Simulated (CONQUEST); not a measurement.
# Bi2SO2 (P1) in CONQUEST: convergence with scf tolerance

Aim: find how far scf tolerance must go before the results for Bi2SO2 settle, at PBE. This setting moves, with any that are tied to it; all else stays.

All numbers are computed with CONQUEST 1.3; they aren't measurements. Logs are shortened: lines on timing, memory, paths and dates and some standing lists are left out, and cuts for length are marked.

**1. The cell of the first run**

The typed cell holds 10 atoms: a = 3.843 Å, b = 3.877 Å, c = 11.964 Å, α = 90.00°, β = 90.00°, γ = 90.00°.

The cell comes from a database or a generator and needn't be the stable form of this composition.

The cell isn't the ideal one: atoms moved at random.

**2. With scf tolerance 0.01**

Conquest_input

```
IO.Title Bi2SO2
IO.Coordinates coords.dat
IO.FractionalAtomicCoords T
IO.Iprint 2
IO.Iprint_init 1
General.NumberOfSpecies 3
General.PseudopotentialType hamann
AtomMove.TypeOfRun static
AtomMove.FullStress T
Grid.GridCutoff 150
DM.SolutionMethod diagon
Diag.MPMesh T
Diag.GammaCentred T
Diag.MPMeshX 5
Diag.MPMeshY 5
Diag.MPMeshZ 2
Diag.kT 0.00183747
minE.SCTolerance 0.01
SC.MaxIters 100
IO.AtomChargeOutput T
%block ChemicalSpeciesLabel
1 208.980 Bi
2 32.070 S
3 16.000 O
%endblock
```

coords.dat

```
    7.2614670678     0.0000000000     0.0000000000
    0.0000000000     7.3270274496     0.0000000000
    0.0000000000     0.0000000000    22.6080945920
10
  0.9988940000   0.0921220000   0.3530780000 1 T T T
  0.0273690000   0.9201170000   0.6385200000 1 T T T
  0.5055510000   0.5743940000   0.1467400000 1 T T T
  0.4884660000   0.4502890000   0.8501350000 1 T T T
  0.4965220000   0.5040970000   0.4977070000 2 T T T
  0.0327350000   0.9884540000   0.9981850000 2 T T T
  0.4849720000   0.0615280000   0.2441290000 3 T T T
  0.4883070000   0.9486850000   0.7480740000 3 T T T
  0.0118100000   0.5702610000   0.2519290000 3 T T T
  0.9902550000   0.4330230000   0.7544180000 3 T T T
```

Potentials or basis: PseudoDojo NC PBE, SZP, grid cutoff 150 Ha.

On the command line:

```bash
$ OMP_NUM_THREADS=1 Conquest
```

It took 34 s on 1 thread of Intel Xeon Platinum 8488C (Sapphire Rapids), shared host; peak memory 1.4 GiB.

What came out:

- Free energy: -11336.2946 eV
- Band gap on the k mesh: 2.16 eV, indirect (least direct gap 2.31 eV)
- Mulliken charges: Bi +1.82, +1.81; S -0.97, -1.08; O -1.30, -1.29 e

**3. With scf tolerance 0.001**

Conquest_input: that of step 2 with these lines changed.

```diff
@@ -17,3 +17,3 @@
 Diag.kT 0.00183747
-minE.SCTolerance 0.01
+minE.SCTolerance 0.001
 SC.MaxIters 100
```

coords.dat is that of step 2.

Potentials or basis: PseudoDojo NC PBE, SZP, grid cutoff 150 Ha.

On the command line:

```bash
$ OMP_NUM_THREADS=1 Conquest
```

Wall time 44 s (1 thread of Intel Xeon Platinum 8488C (Sapphire Rapids), shared host); peak memory 1.4 GiB.

Results:

| Item | Value |
| --- | --- |
| Free energy | -11327.1332 eV |
| Pressure | 9.6 GPa |
| Band gap on the k mesh | 0.14 eV, indirect (least direct gap 0.64 eV) |
| Mulliken charges | Bi +0.81, +0.87, +0.82, +0.92; S -0.66, -0.29; O -0.67, -0.57, -0.68 e |

**4. With scf tolerance 0.0001**

Conquest_input: that of step 3 with these lines changed.

```diff
@@ -17,3 +17,3 @@
 Diag.kT 0.00183747
-minE.SCTolerance 0.001
+minE.SCTolerance 0.0001
 SC.MaxIters 100
```

coords.dat is that of step 3.

On the command line:

```bash
$ OMP_NUM_THREADS=1 Conquest
```

It took 62 s on 1 thread of Intel Xeon Platinum 8488C (Sapphire Rapids), shared host; peak memory 1.4 GiB.

It converged, with:

```
Free energy            : -11326.8919 eV
Pressure               : 11.4 GPa
Largest force          : 3.330 eV/Å
Band gap on the k mesh : 0.69 eV, indirect (least direct gap 1.09 eV)
Mulliken charges       : Bi +0.82, +0.77, +0.83, +0.84; S -0.45, -0.48; O -0.57, -0.60, -0.58, -0.59 e
```

**5. With scf tolerance 1e-05**

Conquest_input: that of step 4 with these lines changed.

```diff
@@ -17,3 +17,3 @@
 Diag.kT 0.00183747
-minE.SCTolerance 0.0001
+minE.SCTolerance 1e-05
 SC.MaxIters 100
```

coords.dat is that of step 4.

On the command line:

```bash
$ OMP_NUM_THREADS=1 Conquest
```

Run time: 72 s. Hardware: 1 thread of Intel Xeon Platinum 8488C (Sapphire Rapids), shared host; peak memory 1.4 GiB.

It converged, with:

```yaml
Free_energy: -11326.8870 eV
Pressure: 11.3 GPa
Largest_force: 2.997 eV/Å
Band_gap_on_the_k_mesh: 0.68 eV, indirect (least direct gap 1.09 eV)
Mulliken_charges: Bi +0.81, +0.78, +0.82, +0.84; S -0.47, -0.48; O -0.58, -0.57 e
```

**6. With scf tolerance 1e-06**

Conquest_input: that of step 5 with these lines changed.

```diff
@@ -17,3 +17,3 @@
 Diag.kT 0.00183747
-minE.SCTolerance 1e-05
+minE.SCTolerance 1e-06
 SC.MaxIters 100
```

coords.dat is that of step 5.

Potentials or basis: PseudoDojo NC PBE, SZP, grid cutoff 150 Ha.

On the command line:

```bash
$ OMP_NUM_THREADS=1 Conquest
```

Wall time 79 s (1 thread of Intel Xeon Platinum 8488C (Sapphire Rapids), shared host); peak memory 1.4 GiB.

The run converged. Its results:

```yaml
Free_energy: -11326.8869 eV
Pressure: 11.3 GPa
Largest_force: 2.986 eV/Å
Band_gap_on_the_k_mesh: 0.68 eV, indirect (least direct gap 1.09 eV)
Mulliken_charges: Bi +0.81, +0.78, +0.82, +0.84; S -0.47, -0.48; O -0.58, -0.57 e
```

**7. With scf tolerance 1e-07**

Conquest_input: that of step 6 with these lines changed.

```diff
@@ -17,3 +17,3 @@
 Diag.kT 0.00183747
-minE.SCTolerance 1e-06
+minE.SCTolerance 1e-07
 SC.MaxIters 100
```

coords.dat is that of step 6.

On the command line:

```bash
$ OMP_NUM_THREADS=1 Conquest
```

Run time: 93 s. Hardware: 1 thread of Intel Xeon Platinum 8488C (Sapphire Rapids), shared host; peak memory 1.4 GiB.

Results (log left out):

* Free energy: -11326.8869 eV
* Pressure: 11.3 GPa
* Largest force: 2.991 eV/Å
* Band gap on the k mesh: 0.68 eV, indirect (least direct gap 1.09 eV)
* Mulliken charges: Bi +0.81, +0.78, +0.82, +0.84; S -0.47, -0.48; O -0.58, -0.57 e

**8. With scf tolerance 1e-08**

Conquest_input: that of step 7 with these lines changed.

```diff
@@ -17,3 +17,3 @@
 Diag.kT 0.00183747
-minE.SCTolerance 1e-07
+minE.SCTolerance 1e-08
 SC.MaxIters 100
```

coords.dat is that of step 7.

On the command line:

```bash
$ OMP_NUM_THREADS=1 Conquest
```

Wall time 1.8 min (1 thread of Intel Xeon Platinum 8488C (Sapphire Rapids), shared host); peak memory 1.4 GiB.

It converged, with:

```yaml
Free_energy: -11326.8869 eV
Pressure: 11.3 GPa
Largest_force: 2.991 eV/Å
Band_gap_on_the_k_mesh: 0.68 eV, indirect (least direct gap 1.09 eV)
Mulliken_charges: Bi +0.81, +0.78, +0.82, +0.84; S -0.47, -0.48; O -0.58, -0.57 e
```

**9. With scf tolerance 1e-09**

Conquest_input: that of step 8 with these lines changed.

```diff
@@ -17,3 +17,3 @@
 Diag.kT 0.00183747
-minE.SCTolerance 1e-08
+minE.SCTolerance 1e-09
 SC.MaxIters 100
```

coords.dat is that of step 8.

Potentials or basis: PseudoDojo NC PBE, SZP, grid cutoff 150 Ha.

On the command line:

```bash
$ OMP_NUM_THREADS=1 Conquest
```

The program printed:

```text
Simulation cell dimensions:     7.2615 a0 x     7.3270 a0 x    22.6081 a0

      Atomic coordinates (a0)
         Atom         X         Y         Z  Species
            1    7.2534    0.6750    7.9824        1
            2    0.1987    6.7417   14.4357        1
            3    3.6710    4.2086    3.3175        1
            4    3.5470    3.2993   19.2199        1
            5    3.6055    3.6935   11.2522        2
            6    0.2377    7.2424   22.5671        2
            7    3.5216    0.4508    5.5193        3
            8    3.5458    6.9510   16.9125        3
            9    0.0858    4.1783    5.6956        3
           10    7.1907    3.1728   17.0560        3

         Monkhorst-Pack mesh:   5 x   5 x   2 gamma-centred
        This calculation includes non-local pseudopotentials,
         with a maximum core radius of      7.45031468

    Job title: Bi2SO2
    Job to be run: static calculation

    Ground state search:
      Support functions represented with PAO basis
      1:1 PAO to SF mapping
      Non-spin-polarised electrons
      Solving for the K matrix using diagonalisation
      Using Fermi-Dirac smearing

    Integration grid size:     48 x   48 x  128

    Integration grid spacing:  0.151 a0 x 0.153 a0 x 0.177 a0

    Number of species:  3
    --------------------------------------------------------
    |   #  mass (au)  Charge (e)  SF Rad (a0)  NSF  Label  |
    --------------------------------------------------------
    |   1    208.980      15.000        7.772   14  Bi     |
    |   2     32.070       6.000        6.359    9  S      |
[... 39 lines left out ...]
          Harris-Foulkes Energy            :      -416.322798989719104 Ha
          GroundState Energy (E-(1/2)TS)   :      -416.322953493881755 Ha
          Free Energy (E-TS)               :      -416.323107998044406 Ha
          DFT Total Energy                 :      -415.881542255591626 Ha
          Total number of electrons        :        96.000045827231204
    PulayMixSC: Pulay iteration     3 residual:              0.17547E-02
          Harris-Foulkes Energy            :      -416.264294937030968 Ha
          GroundState Energy (E-(1/2)TS)   :      -416.264381739677447 Ha
[... 127 lines left out ...]
          DFT Total Energy                 :      -416.255413780592789 Ha
          Total number of electrons        :        96.000076420898310
    PulayMixSC: Pulay iteration    25 residual:              0.20936E-08
          Harris-Foulkes Energy            :      -416.255413781128709 Ha
          GroundState Energy (E-(1/2)TS)   :      -416.255415774882692 Ha
          Free Energy (E-TS)               :      -416.255417768636676 Ha
          DFT Total Energy                 :      -416.255413781131551 Ha
          Total number of electrons        :        96.000076419284881
    PulayMixSC: Pulay iteration    26 residual:              0.14502E-08
          Harris-Foulkes Energy            :      -416.255413780599270 Ha
          GroundState Energy (E-(1/2)TS)   :      -416.255415774327389 Ha
          Free Energy (E-TS)               :      -416.255417768055509 Ha
          DFT Total Energy                 :      -416.255413780597451 Ha
          Total number of electrons        :        96.000076414326429
    PulayMixSC: Pulay iteration    27 residual:              0.64366E-09
    PulayMixSC: Reached SCF tolerance of  0.64366E-09 after     27 iterations
      | Number of electrons      =        96.000076
      |* band energy as 2Tr[K.H] =       -65.084555328243653 Ha
      |  screened ion-ion energy =      -316.054824190673230 Ha
      |  Ha correction           =        -0.274004446858113 Ha
      |  XC correction           =       -34.842029820030902 Ha
      | GS Energy as E-(1/2)TS   =      -416.255415774327389 Ha
      | Free Energy as E-TS      =      -416.255417768055509 Ha
      |* Harris-Foulkes energy   =      -416.255413780599270 Ha
      |* DFT total energy        =      -416.255413780597451 Ha
      |  estimated accuracy      =        -0.000000000001819 Ha

    force: Forces on atoms (Ha/a0)
    force:  Atom   X              Y              Z
    force:     1  -0.0029708627  -0.0084506580   0.0304236147
    force:     2  -0.0162905868   0.0028778076  -0.0152179183
    force:     3   0.0010508250  -0.0004870762  -0.0581541158
    force:     4   0.0006446282  -0.0035586701   0.0551251806
    force:     5  -0.0018634572  -0.0016033737   0.0015246215
    force:     6  -0.0042560773  -0.0002636398   0.0025155307
    force:     7   0.0124639092   0.0039543929   0.0170427140
    force:     8   0.0150394717  -0.0006820707  -0.0080164218
    force:     9  -0.0076789555   0.0014642041   0.0046416894
    force:    10   0.0042335732   0.0076490312  -0.0294191263

    force: Maximum force :        0.05815412(Ha/a0) on atom         3 in z direction
    force: Force Residual:        0.03123459 Ha/a0
    force: Total stress:        -12.23676790     0.22365373    -0.96655153 GPa
                             0.22365373   -11.19120308     0.78888736
                            -0.96655153     0.78888736   -10.52843020
    force: Average pressure:     11.31880039 GPa

    force: Finished force
    get_E_and_F: Change in energy during last step of electronic optimisation:  0.52944E-09

    BIBLIOGRAPHY: Please consider citing the following references in the conquest.bib file

    CONQUEST:         Bowler2002pt, Miyazaki2004, Nakata2020
    Basis:            Bowler2019
    DM:               Bowler:2006xr
    Pseudopotentials: Hamann2013, Bowler2019
    XC functional:    Perdew1996
```

Run time: 2.1 min. Hardware: 1 thread of Intel Xeon Platinum 8488C (Sapphire Rapids), shared host; peak memory 1.4 GiB.

Results:

```
Free energy            : -11326.8869 eV
Pressure               : 11.3 GPa
Largest force          : 2.991 eV/Å
Band gap on the k mesh : 0.68 eV, indirect (least direct gap 1.09 eV)
Mulliken charges       : Bi +0.81, +0.78, +0.82, +0.84; S -0.47, -0.48; O -0.58, -0.57 e
```

**10. The series at a glance**

```
scf tolerance  energy less the tightest run, at zero smearing (meV/atom)  pressure (GPa)  gap on the mesh (eV)  SCF cycles  CPU time (s)  peak memory (GiB)
         0.01                                                    -940.77               -                 2.163           1            34                1.4
        0.001                                                     -24.40            9.60                 0.141           4            44                1.4
       0.0001                                                      -0.49           11.42                 0.691           9            62                1.4
        1e-05                                                       0.00           11.32                 0.681          12            72                1.4
        1e-06                                                       0.00           11.32                 0.682          14            79                1.4
        1e-07                                                       0.00           11.32                 0.682          18            93                1.4
        1e-08                                                       0.00           11.32                 0.682          22           110                1.4
        1e-09                                                       0.00           11.32                 0.682          27           120                1.4
```

Against the tightest run, the energy stays within 1 meV/atom from 0.0001 on; the pressure stays within 0.1 GPa from 1e-05 on; the gap on the mesh stays within 0.01 eV from 0.0001 on. The tightest run that finished is the yardstick and may itself not be fully converged.

Caveats: the atomic basis is small; spin-orbit coupling is left out, which as a rule narrows the gap of such compounds by several tenths of an eV; an odd mesh through Γ misses points on the zone boundary, where band edges often lie; the basis of atomic orbitals isn't converged, which shifts pressures, moduli and gaps.
